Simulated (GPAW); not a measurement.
# BeSe (F-43m) in GPAW: settings compared

The runs below take BeSe through single point, relaxation of cell and atoms, with PBE, revPBE, revPBE+D3, revPBE+D3(BJ), revPBE+D3(op).

All numbers are computed with GPAW 26.7.0; they aren't measurements. Logs are shortened: lines on timing, memory, paths and dates and some standing lists are left out, and cuts for length are marked. The log counts tension as positive stress, the text compression.

### Step 1. Starting point

The structure is cubic, space group F-43m (No. 216). The conventional cell has a = 5.070 Å, b = 5.070 Å, c = 5.070 Å, α = 90.00°, β = 90.00°, γ = 90.00°. Around Se (site symmetry -43m) lie 4 Be at 2.20 Å. Around Be (site symmetry -43m) lie 4 Se at 2.20 Å.

### Step 2. Single point, PBE

File run.py:

```python
from ase import Atoms
from ase.dft.bandgap import bandgap
from ase.io import write
from ase.units import GPa
from gpaw import GPAW, PW

atoms = Atoms(['Se', 'Be'],
              cell=[[0.0, 2.535, 2.535],
                    [2.535, 0.0, 2.535],
                    [2.535, 2.535, 0.0]],
              scaled_positions=[[0.75, 0.75, 0.75],
                                [0.0, 0.0, 0.0]],
              pbc=True)

calc = GPAW(mode=PW(600),
            xc='PBE',
            kpts={'size': (7, 7, 7), 'gamma': True},
            occupations={'name': 'fermi-dirac', 'width': 0.05},
            nbands=11,
            maxiter=120,
            txt='gpaw.txt')
atoms.calc = calc
energy = atoms.get_potential_energy()
forces = atoms.get_forces()
stress = atoms.get_stress()
calc.write('gs.gpw')
write('result.traj', atoms)
print(f'Energy: {energy:.6f} eV')
print('Forces (eV/A):')
print(forces.round(4))
print('Stress (GPa):', (stress / GPa).round(3))
print('Fermi level:', round(calc.get_fermi_level(), 4), 'eV')
print(f'Gap: {bandgap(calc)[0]:.4f} eV, direct: {bandgap(calc, direct=True)[0]:.4f} eV')
```

Potentials or basis: GPAW PAW data sets (gpaw-data 1.2.1), pw.

The run is started by

```console
$ OMP_NUM_THREADS=1 python run.py
```

gpaw.txt:

```text
__  _  _
 | _ |_)|_||  |
 |__||  | ||/\| - 26.7.0

Input parameters:
  mode=PW(ecut=600.0),
  kpts=MonkhorstPack(size=(7, 7, 7), gamma=True),
  maxiter=120,
  nbands=11,
  occupations=Occupations(name='fermi-dirac', width=0.05),
  xc=XC(name='PBE')

Diagonalizing LCAO Hamiltonian
Converting LCAO to pw mode

                   Se

       Be

Atoms  # Å, Bohr magnetons
|   | symbol |        x |        y |        z |    initial magnetic moments |
|---|--------|----------|----------|----------|-----------------------------|
| 0 |     Se | 3.802500 | 3.802500 | 3.802500 | ( 0.0000,  0.0000,  0.0000) |
| 1 |     Be | 0.000000 | 0.000000 | 0.000000 | ( 0.0000,  0.0000,  0.0000) |

Unit cell  # Å
| periodic |        x |        y |        z |  lengths |    angles |
|----------|----------|----------|----------|----------|-----------|
|      yes | 0.000000 | 2.535000 | 2.535000 | 3.585031 | 60.000000 |
|      yes | 2.535000 | 0.000000 | 2.535000 | 3.585031 | 60.000000 |
|      yes | 2.535000 | 2.535000 | 0.000000 | 3.585031 | 60.000000 |

Number of symmetries: 24
Symmetry operations  # r_c * U_cc + t_c -> r_c
|    | kind |            matrix            |
|----|------|------------------------------|
|  0 |  E   |  1, 0, 0,  0, 1, 0,  0, 0, 1 |
|  1 |  σ   |  1, 0, 0,  0, 0, 1,  0, 1, 0 |
|  2 |  σ   |  1, 0,-1,  0, 1,-1,  0, 0,-1 |
|  3 |  C3  |  1, 0,-1,  0, 0,-1,  0, 1,-1 |
|  4 |  C3  |  1,-1, 0,  0,-1, 1,  0,-1, 0 |
|  5 |  σ   |  1,-1, 0,  0,-1, 0,  0,-1, 1 |
|  6 |  σ   |  0, 1, 0,  1, 0, 0,  0, 0, 1 |
|  7 |  C3  |  0, 1, 0,  0, 0, 1,  1, 0, 0 |
|  8 |  C2  |  0, 1,-1,  1, 0,-1,  0, 0,-1 |
|  9 |  S4  |  0, 1,-1,  0, 0,-1,  1, 0,-1 |
| 10 |  C3  |  0, 0, 1,  1, 0, 0,  0, 1, 0 |
| 11 |  σ   |  0, 0, 1,  0, 1, 0,  1, 0, 0 |
| 12 |  S4  |  0, 0,-1,  1, 0,-1,  0, 1,-1 |
| 13 |  C3  |  0, 0,-1,  0, 1,-1,  1, 0,-1 |
| 14 |  S4  |  0,-1, 1,  1,-1, 0,  0,-1, 0 |
| 15 |  C2  |  0,-1, 1,  0,-1, 0,  1,-1, 0 |
| 16 |  C3  |  0,-1, 0,  1,-1, 0,  0,-1, 1 |
| 17 |  S4  |  0,-1, 0,  0,-1, 1,  1,-1, 0 |
| 18 |  S4  | -1, 1, 0, -1, 0, 1, -1, 0, 0 |
| 19 |  C3  | -1, 1, 0, -1, 0, 0, -1, 0, 1 |
| 20 |  C3  | -1, 0, 1, -1, 1, 0, -1, 0, 0 |
| 21 |  S4  | -1, 0, 1, -1, 0, 0, -1, 1, 0 |
| 22 |  σ   | -1, 0, 0, -1, 1, 0, -1, 0, 1 |
| 23 |  C2  | -1, 0, 0, -1, 0, 1, -1, 1, 0 |

BZ-sampling:
  Number of BZ points: 343
  Number of IBZ points: 20

  Monkhorst-Pack size: [7, 7, 7]
  Monkhorst-Pack shift: [0, 0, 0]

K-points  # in reciprocal-cell coordinates
|     |                                coordinates |     weight |
|-----|--------------------------------------------|------------|
|   0 | (  0.00000000,   0.00000000,   0.00000000) | 0.00291545 |
|   1 | (  0.14285714,   0.14285714,   0.00000000) | 0.01749271 |
|   2 | (  0.14285714,   0.14285714,   0.14285714) | 0.02332362 |
|   3 | (  0.28571429,   0.14285714,   0.14285714) | 0.03498542 |
|   4 | (  0.28571429,   0.28571429,   0.00000000) | 0.01749271 |
|   5 | (  0.28571429,   0.28571429,   0.14285714) | 0.06997085 |
|   6 | (  0.28571429,   0.28571429,   0.28571429) | 0.02332362 |
|   7 | (  0.42857143,  -0.28571429,  -0.28571429) | 0.03498542 |
|   8 | (  0.42857143,   0.28571429,  -0.42857143) | 0.13994169 |
|   9 | (  0.42857143,   0.28571429,  -0.28571429) | 0.06997085 |
| ... |                                            |            |
|  19 | (  0.42857143,   0.42857143,   0.42857143) | 0.02332362 |

Plane wave coefficients: 1096
Cutoff: 600.0 eV

Spin-components: 1 (collinear spins)
Bands:           11
Projectors:      8
Spin-degeneracy: 2
Datatype:        complex128

Parallelization:
  kpt:    1
  domain: 1
  band:   1

Density:
  Valence electrons: 8.0
  Components: 1
  Grid points: [21 21 21]
  Charge: 0.0  # |e|

Potential:
  Grid points: [21 21 21]

species:
  Se:
    name:    Selenium
    Z:       34.0
    valence: 6
    core:    28
    charge:  0.0  # [|e|]
    compensation charges:
      type: gauss
      rc: 0.27  # [Å]
      lmax: 2
    cutoffs:
      filter: 1.77  # [Å]
      core: 2.67  # [Å]
    projectors
    | kind |    occ | energy [eV] | rcut [Å] |
    |------|--------|-------------|----------|
    |   4s |  2.000 |     -17.277 |    0.847 |
    |   4p |  4.000 |      -6.512 |    1.005 |
    |    s |        |       9.935 |    0.847 |
    |    p |        |      20.699 |    1.005 |
    |    d |        |       0.000 |    0.847 |

    Using partial waves for Se as LCAO basis

  Be:
    name:    Beryllium
    Z:       4.0
    valence: 2
    core:    2
    charge:  0.0  # [|e|]
    compensation charges:
      type: gauss
      rc: 0.25  # [Å]
      lmax: 2
    cutoffs:
      filter: 1.42  # [Å]
      core: 1.77  # [Å]
    projectors
    | kind |    occ | energy [eV] | rcut [Å] |
    |------|--------|-------------|----------|
    |   2s |  2.000 |      -5.610 |    0.794 |
    |   2p |  0.000 |      -2.018 |    0.794 |
    |    s |        |      21.602 |    0.794 |

    Using partial waves for Be as LCAO basis

Reference energy: -66501.717104  # eV

eigensolver:
  PPCG
  Converge bands: occupied
  niter=2

density mixing:
  MSR1-Mixer
  Pratt-step length: 0.05
  Maximum mixing coefficient: 0.75
  Old densities: 10
  SVD Regularization: 0.005
  Good broyden scale: 1.0
  Trust region scale: 1.0
  Backstep threshold: 4.0
  History deletion threshold: 6.0
  Fourier metric: weight=20.0, sigma=0.015

occupation numbers:
  Fermi-Dirac:
    width: 0.0500  # eV

poisson solver:
  ecut: 4800.0  # eV

xc functional:
  name: PBE with 2 nearest neighbor stencil

convergence criteria:
- Maximum [total energy] change in last 3 cyles: 0.0005 eV / valence electron
- Maximum integral of absolute [dens]ity change: 0.0001 electrons / valence electron
- Maximum integral of absolute [eigenst]ate change: 4e-08 eV^2 / valence electron
maximum number of iterations: 120

SCF iterations
|iter     | |      energy | eigst |  dens |
|---------|-|-------------|-------|-------|
|iter:   1| |   -8.853218 | -0.26 |       |
|iter:   2| |   -8.839799 | -2.56 | -0.95 |
|iter:   3| |   -8.746491 | -2.26 | -0.98 |
|iter:   4| |   -8.747054 | -3.13 | -1.56 |
|iter:   5| |   -8.747293c| -4.72 | -2.21 |
|iter:   6| |   -8.747295c| -6.37 | -3.56 |
|iter:   7| |   -8.747295c| -7.60c| -4.03c|

Converged in 7 steps
Energy contributions relative to reference atoms: (reference = -66501.717104)

Energy contributions:
  Kinetic:          17.471276
  Coulomb:         -15.484563
  Zero:             -0.067076
  External:          0.000000
  Xc:              -10.666933
  Entropy:          -0.000000
  Spinorbit:         0.000000
  ----------------------------
  Free energy:      -8.747295
  Extrapolated:     -8.747295

dipole moment: (-1.242668, -1.242668, -1.242668)  # |e|*Ang

Fermi level: 6.786
Eigenvalues  # (at kpt = [0.000, 0.000, 0.000])
| band index |      eig [eV] | occ [0-2] |
|------------|---------------|-----------|
|          0 |        -8.692 |     2.000 |
|          1 |         5.399 |     2.000 |
|          2 |         5.399 |     2.000 |
|          3 |         5.399 |     2.000 |
|          4 |        10.098 |     0.000 |
|          5 |        10.406 |     0.000 |
|          6 |        10.406 |     0.000 |
|          7 |        10.406 |     0.000 |
|          8 |        17.709 |     0.000 |
|          9 |        18.117 |     0.000 |
|         10 |        18.124 |     0.000 |

Gap: 2.662 eV
Transition (v -> c):
  (s=0, k=0, n=3, [0.00, 0.00, 0.00]) -> (s=0, k=16, n=4, [0.43, 0.43, 0.00])
Direct/indirect transitions are different
Direct gap: 4.700 eV
Transition at: (s=0, k=0, n=3, [0.00, 0.00, 0.00])

Forces  # eV/Ang
|        x |        y |       z |
|----------|----------|---------|
|  0.00000 | -0.00000 | 0.00000 |  # Se   0
| -0.00000 | -0.00000 | 0.00000 |  # Be   1

Stress tensor  # eV/Ang^3
|         x |         y |         z |
|-----------|-----------|-----------|
| -0.037099 | -0.000000 |  0.000000 |
| -0.000000 | -0.037099 |  0.000000 |
|  0.000000 |  0.000000 | -0.037099 |

# Writing to gs.gpw (mode='')
```

stdout:

```text
Energy: -8.747295 eV
Forces (eV/A):
[[ 0. -0.  0.]
 [-0. -0.  0.]]
Stress (GPa): [-5.944 -5.944 -5.944  0.     0.    -0.   ]
Fermi level: 6.7862 eV
Gap: 2.6616 eV, direct: 4.6996 eV
```

It took 6.7 s on 1 thread of Intel Xeon Platinum 8259CL at 2.50GHz (Skylake/Cascade Lake), shared host; peak memory 0.14 GiB.

What came out:

| Item | Value |
| --- | --- |
| Free energy | -8.7473 eV |
| Pressure | 5.9 GPa |
| Band gap on the k mesh | 2.66 eV, indirect (least direct gap 4.70 eV) |

Levels at points of the mesh, in eV from the valence-band top:
```
           k point  band 1  band 2  band 3  band 4  band 5  band 6  band 7
(0.00, 0.00, 0.00)  -14.09    0.00    0.00    0.00    4.70    5.01    5.01
```

Caveat: the cutoff is short for stress and forces, so pressures can be off by a GPa or more; an odd mesh through Γ misses points on the zone boundary, where band edges often lie.

[end of part 1 of 2]
